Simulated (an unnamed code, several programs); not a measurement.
MgV₂O₆ (started from an entry of an open crystallographic database), relaxed with r2SCAN in the unnamed code (plane waves, PAW): the symmetry is C2/m (No. 12, monoclinic); a = 9.726 Å, b = 3.464 Å, c = 6.990 Å, β = 98.8° in the conventional setting, 12.93 Å³ an atom. Mg has 6 O at 2.02–2.19 Å; V has 5 O at 1.63–2.06 Å; O has 1 V at 1.63 Å and 1 Mg at 2.02 Å; O has 3 V at 1.85–2.06 Å; O has 1 V at 1.68 Å and 2 Mg at 2.19 Å. The cell was then scaled with its shape and fractional coordinates held, which makes it stiffer than a relaxed compression. Calculated for a static, non-magnetic cell.

```
V (Å³/atom)  E (meV/atom)
     12.154         28.01
     12.930          0.00
     13.318          5.92
     13.706         22.64
```

Q: Pass a cubic E = c₀ + c₁u + c₂u² + c₃u³, with u = V − 13.027 Å³, through these points.

A: c₀ = 0.37, c₁ = +7.749, c₂ = 40.509, c₃ = -5.3143 (meV and Å³).

Q: Where is the minimum, and what bulk modulus follows?

A: dE/du = 0 at u = -0.094, so V₀ = 12.93 Å³. B = V₀ d²E/dV² = 12.93 × (2c₂ + 6c₃u) = 12.93 × 84.013 = 1087 meV/Å³, and 1 meV/Å³ is 0.16022 GPa: 174 GPa. A third-order Birch-Murnaghan fit to all five points gives 12.93 Å³ and 173 GPa.

Q: Predict the energy and the pressure at the withheld volume, 12.542 Å³.

A: With u = -0.485: E ≈ 6.75 meV and P = −dE/dV ≈ +5.66 GPa. The run gives 6.67 meV and, from its stress, +5.63 GPa.

Cost: 5 of the runs behind this (r2SCAN single point; inputs of 9 atoms) took 13 to 16 s of wall time each (median 14 s), on 2 threads of Arm Neoverse V2. Launch command: `dft run input.yaml --threads 2 --pin off --max-ram 3686MiB --backend cpu --events-out ev --progress --plain --runs-dir out`. The hosts were shared, and the unnamed code was a development build.
